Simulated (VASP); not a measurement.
CaMg2Bi2:

```
Ca Mg Bi
1.0
     4.73000    0.00000    0.00000
    -2.36500    4.09630    0.00000
     0.00000    0.00000    7.68000
Ca Mg Bi
1 2 2
Direct
  0.00000 0.00000 0.00000
  0.33333 0.66667 0.62990
  0.66667 0.33333 0.37010
  0.33333 0.66667 0.24220
  0.66667 0.33333 0.75780
```

```yaml
Program: VASP 6.6.1
Task: relaxation of cell and atoms
Functional: PBE
Potentials_or_basis: VASP PAW PBE potentials, release 64 (Ca_sv, Mg, Bi_d)
Cutoff: 600 eV
k_mesh: 9 × 9 × 4
Occupations: gaussian, width 0.03 eV
Spin: no spin polarisation
```

At the start: pressure 1.3 GPa; volume 29.76 Å³/atom.

Problem. Where does the relaxation end?

Solution. Over 8 steps the energy falls by 4.3 meV/atom and the volume is 30.69 Å³/atom (+3.1 %); space group P-3m1 (No. 164, to 0.05 Å).

The path:
```csv
step,energy change (eV),largest force (eV/Å),pressure (GPa),volume (Å³)
1,0.0000,0.1330,1.27,148.80
2,-0.0204,0.0438,-0.09,153.95
3,-0.0205,0.0442,-0.03,153.73
4,-0.0209,0.0368,-0.02,153.66
5,-0.0213,0.0297,-0.01,153.54
6,-0.0213,0.0167,0.03,153.31
7,-0.0215,0.0244,0.01,153.43
8,-0.0217,0.0069,0.00,153.44
```

Final structure:
```xyz
5
Lattice="4.7896 0.0000 0.0000 -2.3948 4.1479 0.0000 0.0000 0.0000 7.7235" Properties=species:S:1:pos:R:3 pbc="T T T"
Ca   -2.3948    4.1479    0.0000
Mg    0.0000    2.7653    4.8520
Mg    2.3948    1.3826    2.8714
Bi    0.0000    2.7653    1.8529
Bi    2.3948    1.3826    5.8705
```

Run time: the PBE cell relaxation behind this (5 atoms in its input) needed 15 min of wall time on one MPI rank of Intel Xeon Platinum 8259CL (Skylake/Cascade Lake). The command was `mpirun -np 1 vasp_std > vasp.out`. The host was shared with other jobs, which can slow a run.
